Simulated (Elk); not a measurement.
# Cd: computed DOS

```
Cd
1.0
    -1.78432    1.78432    1.78432
     1.78432   -1.78432    1.78432
     1.78432    1.78432   -1.78432
Cd
1
Direct
  0.00000 0.00000 0.00000
```

Structure from Materials Project entry mp-2647135 (possibly hypothetical), not relaxed further.

The calculation used Elk 11.2.3 with local patches, DFT, PBE, all-electron APW+lo, Dirac cores, scalar-relativistic bands.

Settings: a Γ-centred 13×13×13 k mesh, Fermi–Dirac smearing of 0.0816 eV, R·Kmax = 8 on the mean sphere radius, lmax = 10, no spin polarisation; no run of a second program bears this one out, and levels, gaps and moments can depend on Elk's basis and start.

States per eV and cell, averaged over 0.6 eV, from -5.5 to 3.5 eV, with energies (bin centres) from the Fermi level; empty bins are left out. The partial columns, the largest 3 alone, are parts inside the muffin-tin spheres by angular momentum, or the part between the spheres (interstitial), summed over atoms of an element.

```json
{"E (eV)": "-5.3", "total": "0.21", "interstitial": "0.10", "Cd s": "0.07", "Cd p": "0.02"}
{"E (eV)": "-4.8", "total": "0.23", "interstitial": "0.11", "Cd s": "0.07", "Cd p": "0.03"}
{"E (eV)": "-4.2", "total": "0.25", "interstitial": "0.12", "Cd s": "0.08", "Cd p": "0.04"}
{"E (eV)": "-3.6", "total": "0.27", "interstitial": "0.13", "Cd s": "0.08", "Cd p": "0.04"}
{"E (eV)": "-3.0", "total": "0.30", "interstitial": "0.14", "Cd s": "0.08", "Cd p": "0.05"}
{"E (eV)": "-2.4", "total": "0.34", "interstitial": "0.17", "Cd s": "0.08", "Cd p": "0.07"}
{"E (eV)": "-1.9", "total": "0.35", "interstitial": "0.17", "Cd s": "0.07", "Cd p": "0.08"}
{"E (eV)": "-1.3", "total": "0.30", "interstitial": "0.14", "Cd s": "0.07", "Cd p": "0.07"}
{"E (eV)": "-0.7", "total": "0.29", "interstitial": "0.13", "Cd s": "0.09", "Cd p": "0.05"}
{"E (eV)": "-0.1", "total": "0.35", "interstitial": "0.14", "Cd s": "0.13", "Cd p": "0.05"}
{"E (eV)": "0.5", "total": "0.38", "interstitial": "0.16", "Cd s": "0.12", "Cd p": "0.07"}
{"E (eV)": "1.0", "total": "0.46", "interstitial": "0.21", "Cd s": "0.11", "Cd p": "0.11"}
{"E (eV)": "1.6", "total": "0.41", "interstitial": "0.19", "Cd s": "0.09", "Cd p": "0.10"}
{"E (eV)": "2.2", "total": "0.41", "interstitial": "0.19", "Cd s": "0.08", "Cd p": "0.11"}
{"E (eV)": "2.8", "total": "0.46", "interstitial": "0.22", "Cd s": "0.07", "Cd p": "0.13"}
{"E (eV)": "3.3", "total": "0.50", "interstitial": "0.24", "Cd s": "0.06", "Cd p": "0.16"}
```

**Question.** Which of the resolved shells contributes most within 0.3 eV of the Fermi level?

**Answer.** Cd s, with 36 % of all states there; Cd p follows with 14 %.

The Elk run behind this needed 41 s of wall time on one thread of Arm Neoverse N1. Command: `OMP_NUM_THREADS=1 elk`. The host was shared with other jobs, which can slow a run.
